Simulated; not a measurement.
CrB2:

```
CELL_PARAMETERS angstrom
2.97000 0.00000 0.00000
-1.48500 2.57210 0.00000
0.00000 0.00000 3.07000
ATOMIC_POSITIONS crystal
Cr 0.00000 0.00000 0.00000
B 0.66667 0.33333 0.50000
B 0.33333 0.66667 0.50000
```

Base run:

```yaml
Program: an electronic-structure code
Functional: PBE
Potentials_or_basis: built-in PAW
Cutoff: "420 eV (not typed: the program's choice for these potentials)"
k_mesh: 10 × 10 × 9
Occupations: fermi-dirac, width 0.05 eV
Spin: no spin polarisation
```

Its results: band gap on the k mesh none (metal or under the smearing width); pressure -8.7 GPa.

Task: The run is repeated on the same cell with these changes: spin from no spin polarisation to collinear spin, random start. What comes out?

Result: Band gap on the k mesh none (metal or under the smearing width); pressure -4.4 GPa; net moment 1.24 μB per cell; site moments Cr +1.18; B -0.01 μB.

Caveats: a cell with one magnetic atom can't hold antiferromagnetic order, which such compounds often take (some runs).

Time and hardware: of two timed runs behind this (PBE single point; inputs of 3 atoms), the shorter needed 0.69 s of wall time and the longer 2.6 s, on 2 threads of Arm Neoverse V2. The hosts were shared, and the program was a development build.
